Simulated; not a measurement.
# CaCd$_{2}$P$_{2}$ (P-3m1) at 3 levels of theory

One geometry, relaxed with PBE; plane waves with PAW potentials, scalar-relativistic. No spin polarisation. Gaps are the least over mesh and band path; pressure is positive in compression, and isn't given for hybrids.

```xyz
5
Lattice="4.3128 0.0000 0.0000 -2.1564 3.7350 0.0000 0.0000 0.0000 7.0595" Properties=species:S:1:pos:R:3 pbc="T T T"
Ca    0.0000    0.0000    0.0000
Cd    0.0000    2.4900    4.5097
Cd    2.1564    1.2450    2.5498
P     2.1564    1.2450    5.3713
P     0.0000    2.4900    1.6882
```

```csv
level,cutoff (eV),k mesh,gap (eV),pressure (GPa)
PBE,420,6×6×4,0.82,0.0
PBEsol,420,6×6×4,0.72,-3.0
HSE06,420,6×6×4,1.54,-
```

The cell was found by a structure search, and a cell as deposited in COD relaxes into it.

Cost: 6 of the runs behind this (inputs of 5 atoms) took 5.1 s to 12 min of wall time each (median 24 s), on one thread of Intel Xeon 6975P-C (Granite Rapids). The hosts were shared, so the times are rough. The program was a development build.
